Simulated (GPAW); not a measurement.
The system is CuCl.

```
Cu Cl
1.0
     1.91716    1.10687    3.06856
    -1.91716    1.10687    3.06856
     0.00000   -2.21374    3.06856
Cu Cl
1 1
Direct
  0.98729 0.98729 0.98729
  0.24571 0.24571 0.24571
```

The cell is a database's computed one.

Base run:

| Property | Result |
| --- | --- |
| Program | GPAW 26.7.0 |
| Functional | PBE |
| Potentials or basis | GPAW PAW data sets (gpaw-data 1.2.1) |
| Cutoff | 500 eV |
| Basis | pw |
| k mesh | 7 × 7 × 7 |
| Occupations | fermi-dirac, width 0.001 eV |
| Spin | no spin polarisation |
| Hubbard terms | Cu d U = 2.0 eV |

Its results: band gap on the k mesh 0.96 eV, direct; electronic dielectric tensor (diagonal) 4.44, 4.44, 4.19.

Question: The run is repeated on the same cell with these changes: hubbard terms from Cu d U = 2.0 eV to Cu d U = 8.0 eV. What comes out?

Answer: Band gap on the k mesh 2.22 eV, direct; electronic dielectric tensor (diagonal) 3.48, 3.48, 3.37.

Caveats: the long-wavelength limit can be off by several per cent where d states take part; response on these states lacks terms of the Hamiltonian; an odd mesh through Γ misses points on the zone boundary, where band edges often lie.

Cost: of two timed runs behind this (inputs of 2 atoms), the shorter took 4.8 min of wall time and the longer 6.2 min, on one thread of Intel Xeon at 2.5 GHz (Skylake/Cascade Lake). The hosts were shared with other jobs.
